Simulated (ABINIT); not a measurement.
# CeSb (Fm-3m) in ABINIT: settings compared, part 2 of 2

ABINIT 10.8.3 (patched build). The steps go on from the part before.

### Step 3. Single point, PBEsol, collinear spin, ferromagnetic start

run.abi reads:

```
pp_dirpath "./"
pseudos "Ce.GGA_PBE-JTH.xml, Sb.GGA_PBE-JTH.xml"

acell 3*1.0 Angstrom
rprim
     0.0000000000     3.1995000000     3.1995000000
     3.1995000000     0.0000000000     3.1995000000
     3.1995000000     3.1995000000     0.0000000000
ntypat 2
znucl 58 51
natom 2
typat 1 2
xred
     0.0000000000     0.0000000000     0.0000000000
     0.5000000000     0.5000000000     0.5000000000

ecut 15.0
pawecutdg 30.0
pawxcdev 0

kptopt 1
ngkpt 5 5 5
nshiftk 1
shiftk 0.0 0.0 0.0

ixc -116133

nband 21
occopt 3
tsmear 0.05 eV

nsppol 2
spinat
     0.0000000000     0.0000000000     1.0000000000
     0.0000000000     0.0000000000     0.0000000000

nstep 100
tolvrs 1.0e-9

iomode 3
prtwf 0
prtden 0
prteig 0
prtebands 0
```

Potentials or basis: JTH PAW PBE v2.0.

Started as:

```sh
$ mpirun --bind-to none -np 4 abinit run.abi > log 2>&1
```

run.abo:

```text
.Version 10.8.3 of ABINIT
 Symmetries : space group Fm -3 m (#225); Bravais cF (face-center cubic)
================================================================================
 Values of the parameters that define the memory need of the present run
     intxc =       0    ionmov =       0      iscf =      17    lmnmax =      32
     lnmax =       8     mgfft =      30  mpssoang =       4    mqgrid =    3001
     natom =       2  nloc_mem =       2    nspden =       2   nspinor =       1
    nsppol =       2      nsym =      48    n1xccc =       1    ntypat =       2
    occopt =       3   xclevel =       2
       mpw =        1244          nfft =       27000          nkpt =          10
Pmy_natom=         1
 PAW method is used; the additional fine FFT grid is defined by:
   mgfftf=        45    nfftf =     91125
================================================================================
================================================================================

--------------------------------------------------------------------------------
------------- Echo of variables that govern the present computation ------------
--------------------------------------------------------------------------------
 -outvars: echo values of preprocessed input variables --------
            acell      1.8897261259E+00  1.8897261259E+00  1.8897261259E+00 Bohr
              amu      1.40115000E+02  1.21753000E+02
             ecut      1.50000000E+01 Hartree
              ixc     -116133
         kptrlatt        5    0    0      0    5    0      0    0    5
          kptrlen      4.27529399E+01
            natom           2
            nband          21
            ngfft          30      30      30
          ngfftdg          45      45      45
             nkpt          10
           nspden           2
           nsppol           2
            nstep         100
             nsym          48
           ntypat           2
           occopt           3
        pawecutdg      3.00000000E+01 Hartree
         pawxcdev           0
           prtden           0
        prtebands           0
           prteig           0
            prtwf           0
            rprim      0.0000000000E+00  3.1995000000E+00  3.1995000000E+00
                       3.1995000000E+00  0.0000000000E+00  3.1995000000E+00
                       3.1995000000E+00  3.1995000000E+00  0.0000000000E+00
          spgroup         225
           spinat      0.0000000000E+00  0.0000000000E+00  1.0000000000E+00
                       0.0000000000E+00  0.0000000000E+00  0.0000000000E+00
           tolvrs      1.00000000E-09
           tsmear      1.83746611E-03 Hartree
            typat      1  2
           useylm           1
           xangst      0.0000000000E+00  0.0000000000E+00  0.0000000000E+00
                       3.1995000000E+00  3.1995000000E+00  3.1995000000E+00
            xcart      0.0000000000E+00  0.0000000000E+00  0.0000000000E+00
                       6.0461787398E+00  6.0461787398E+00  6.0461787398E+00
             xred      0.0000000000E+00  0.0000000000E+00  0.0000000000E+00
                       5.0000000000E-01  5.0000000000E-01  5.0000000000E-01
            znucl       58.00000   51.00000

================================================================================

 chkinp: Checking input parameters for consistency.

================================================================================
== DATASET  1 ==================================================================

--- !DatasetInfo
iteration_state: {dtset: 1, }
dimensions: {natom: 2, nkpt: 10, mband: 21, nsppol: 2, nspinor: 1, nspden: 2, mpw: 1244, }
cutoff_energies: {ecut:  15.0, pawecutdg:  30.0, }
electrons: {nelect:   2.70000000E+01, charge:   0.00000000E+00, occopt:   3.00000000E+00, tsmear:   1.83746611E-03, }
meta: {optdriver: 0, ionmov: 0, optcell: 0, iscf: 17, paral_kgb: 0, }
...

 Real(R)+Recip(G) space primitive vectors, cartesian coordinates (Bohr,Bohr^-1):
 R(1)=  0.0000000  6.0461787  6.0461787  G(1)= -0.0826969  0.0826969  0.0826969
[... 132 lines left out ...]
    2       0.000000000000      0.000000000000      0.000000000000

 cartesian coordinates (angstrom) at end:
    1      0.00000000000000     0.00000000000000     0.00000000000000
    2      3.19950000000000     3.19950000000000     3.19950000000000

 cartesian forces (hartree/bohr) at end:
    1     -0.00000000000000    -0.00000000000000    -0.00000000000000
    2     -0.00000000000000    -0.00000000000000    -0.00000000000000
 frms,max,avg= 0.0000000E+00 0.0000000E+00   0.000E+00  0.000E+00  0.000E+00 h/b

 cartesian forces (eV/Angstrom) at end:
    1     -0.00000000000000    -0.00000000000000    -0.00000000000000
    2     -0.00000000000000    -0.00000000000000    -0.00000000000000
 frms,max,avg= 0.0000000E+00 0.0000000E+00   0.000E+00  0.000E+00  0.000E+00 e/A
 length scales=  1.889726125908  1.889726125908  1.889726125908 bohr
              =  1.000000000000  1.000000000000  1.000000000000 angstroms
 Fermi (or HOMO) energy (hartree) =   0.26366   Average Vxc (hartree)=  -0.35450
 Magnetization (Bohr magneton)=  8.86231606E-01
 Total spin up =  1.39431158E+01   Total spin down =  1.30568842E+01
 Eigenvalues (hartree) for nkpt=  10  k points, SPIN UP:
 kpt#   1, nband= 21, wtk=  0.00800, kpt=  0.0000  0.0000  0.0000 (reduced coord)
  -1.02109   -0.76624   -0.76624   -0.76517   -0.76517   -0.76517   -0.38393   -0.38393
  -0.38393   -0.08517    0.23805    0.23805    0.23805    0.26105    0.27583    0.27583
   0.27583    0.29240    0.29240    0.29240    0.31932
      occupation numbers for kpt#   1
   1.00000    1.00000    1.00000    1.00000    1.00000    1.00000    1.00000    1.00000
   1.00000    1.00000    1.00000    1.00000    1.00000    0.80530    0.00133    0.00133
   0.00133    0.00000    0.00000    0.00000    0.00000
 prteigrs : prtvol=0 or 1, do not print more k-points.

 Eigenvalues (hartree) for nkpt=  10  k points, SPIN DOWN:
 kpt#   1, nband= 21, wtk=  0.00800, kpt=  0.0000  0.0000  0.0000 (reduced coord)
  -1.00655   -0.76650   -0.76650   -0.76541   -0.76541   -0.76541   -0.37227   -0.37227
  -0.37227   -0.08490    0.24795    0.24795    0.24795    0.28815    0.29048    0.29048
   0.29048    0.29881    0.29881    0.29882    0.32383
      occupation numbers for kpt#   1
   1.00000    1.00000    1.00000    1.00000    1.00000    1.00000    1.00000    1.00000
   1.00000    1.00000    0.99981    0.99981    0.99981    0.00000    0.00000    0.00000
   0.00000    0.00000    0.00000    0.00000    0.00000
 prteigrs : prtvol=0 or 1, do not print more k-points.

--- !EnergyTerms
iteration_state     : {dtset: 1, }
comment             : Components of total free energy in Hartree
kinetic             :  1.38155618819816E+01
hartree             :  3.11083815550712E+01
xc                  : -8.49530291363922E+00
Ewald energy        : -8.61750054691383E+01
psp_core            :  3.26253610473851E+00
local_psp           : -9.97269351405728E+01
PAW spherical_terms :  2.42125240082933E+01
internal            : -1.21998239973266E+02
'-kT*entropy'       : -2.29387331397481E-03
total_energy        : -1.22000533846580E+02
total_energy_eV     : -3.31980364871516E+03
...

--- !EnergyTermsDC
iteration_state     : {dtset: 1, }
comment             : '"Double-counting" decomposition of free energy'
band_energy         : -1.06688582543632E+01
Ewald energy        : -8.61750054691383E+01
psp_core            :  3.26253610473851E+00
xc_dc               : -2.95823003465434E+01
PAW spherical_terms :  1.16539375469368E+00
internal            : -1.21998234210613E+02
'-kT*entropy'       : -2.29387331397481E-03
total_energy_dc     : -1.22000528083927E+02
total_energy_dc_eV  : -3.31980349190538E+03
...

--- !EnergyTermsWithPAWCore
iteration_state     : {dtset: 1, }
comment             : 'Components of total free energy, including PAW core contributions'
Total energy        : -1.53362310443350E+04
Total energy DC     : -1.53362310385724E+04
Total energy (eV)   : -4.17320106505006E+05
Total energy DC (eV): -4.17320106348196E+05
...

 Cartesian components of stress tensor (hartree/bohr^3)
  sigma(1 1)=  1.02675518E-04  sigma(3 2)=  0.00000000E+00
  sigma(2 2)=  1.02675518E-04  sigma(3 1)=  0.00000000E+00
  sigma(3 3)=  1.02675518E-04  sigma(2 1)=  0.00000000E+00

-Cartesian components of stress tensor (GPa)         [Pressure= -3.0208E+00 GPa]
- sigma(1 1)=  3.02081805E+00  sigma(3 2)=  0.00000000E+00
- sigma(2 2)=  3.02081805E+00  sigma(3 1)=  0.00000000E+00
- sigma(3 3)=  3.02081805E+00  sigma(2 1)=  0.00000000E+00

== END DATASET(S) ==============================================================
================================================================================

 -outvars: echo values of variables after computation  --------
            acell      1.8897261259E+00  1.8897261259E+00  1.8897261259E+00 Bohr
           etotal     -1.2200052808E+02
            fcart     -0.0000000000E+00 -0.0000000000E+00 -0.0000000000E+00
                      -0.0000000000E+00 -0.0000000000E+00 -0.0000000000E+00
            rprim      0.0000000000E+00  3.1995000000E+00  3.1995000000E+00
                       3.1995000000E+00  0.0000000000E+00  3.1995000000E+00
                       3.1995000000E+00  3.1995000000E+00  0.0000000000E+00
           strten      1.0267551841E-04  1.0267551841E-04  1.0267551841E-04
                       0.0000000000E+00  0.0000000000E+00  0.0000000000E+00
           xangst      0.0000000000E+00  0.0000000000E+00  0.0000000000E+00
                       3.1995000000E+00  3.1995000000E+00  3.1995000000E+00
             xred      0.0000000000E+00  0.0000000000E+00  0.0000000000E+00
                       5.0000000000E-01  5.0000000000E-01  5.0000000000E-01
 Calculation completed.
```

Hardware: 4 MPI ranks of Arm Neoverse V1, shared host.

Results:

```yaml
Free_energy: -3319.8035 eV
Band_gap_on_the_k_mesh: none (metal or under the smearing width)
Net_moment: 0.89 μB per cell
Site_moments: Ce +0.80; Sb -0.03 μB
Valence_electrons_inside_the_program's_atomic_spheres: Ce 8.93; Sb 12.57
```

Levels at points of the mesh, in eV from the Fermi level:
Spin up:
| k point | band 10 | band 11 | band 12 | band 13 | band 14 | band 15 | band 16 | band 17 | band 18 | band 19 |
| --- | --- | --- | --- | --- | --- | --- | --- | --- | --- | --- |
| (0.00, 0.00, 0.00) | -9.49 | -0.70 | -0.70 | -0.70 | -0.07 | 0.33 | 0.33 | 0.33 | 0.78 | 0.78 |
Spin down:
| k point | band 11 | band 12 | band 13 | band 14 | band 15 | band 16 |
| --- | --- | --- | --- | --- | --- | --- |
| (0.00, 0.00, 0.00) | -0.43 | -0.43 | -0.43 | 0.67 | 0.73 | 0.73 |

Caveat: the cutoff is too short for stress, so the log's stress isn't used; the magnetic or orbital state may not be the lowest; small starting moments can end in a higher magnetic state in this program; the PAW data sets were made with another functional, which shifts forces and pressure a little; spin-orbit coupling is left out, which moves the levels of the heavy elements; without U or exact exchange the f levels are misplaced, which can close gaps and shift moments and volumes.
